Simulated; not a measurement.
# AgAu: the effect of functional

The system is AgAu.

```
CELL_PARAMETERS angstrom
1.43789 0.83017 4.66671
-1.43789 0.83017 4.66671
0.00000 -1.66033 4.66671
ATOMIC_POSITIONS crystal
Au 0.50000 0.50000 0.50000
Ag 0.00000 0.00000 0.00000
```

The cell comes from a database or a generator and needn't be the stable form of this composition.

The cell isn't the ideal one: volume scaled by 0.96.

Alike in all runs:

* Program: an electronic-structure code
* Task: single point
* Potentials or basis: built-in PAW
* k mesh: 11 × 11 × 11
* Occupations: fermi-dirac, width 0.05 eV
* Spin: no spin polarisation

| functional | cutoff | pressure (GPa) |
| --- | --- | --- |
| LDA | 420 eV (not typed: the program's choice for these potentials) | ? |
| PBEsol | 420 eV (not typed: the program's choice for these potentials) | 0.7 |
| r2SCAN | 500 eV (not typed: the program's choice for these potentials) | 5.6 |

What does the run with functional LDA give?

Pressure -4.1 GPa.

Caveats: the PAW data sets come from PBE, with cores solved anew for the run's functional, which leaves a small shift of forces and pressure.

Runs at the PBE level aren't shown here.

Wall time of the runs with 2 atoms in the input: LDA single point, 4.6 s; PBEsol single point, 4.6 s; r2SCAN single point, 13 s. They ran on one thread of Intel Xeon at 2.3 GHz. This isn't a like-for-like benchmark. The hosts were shared, so the times are rough. The program was a development build.
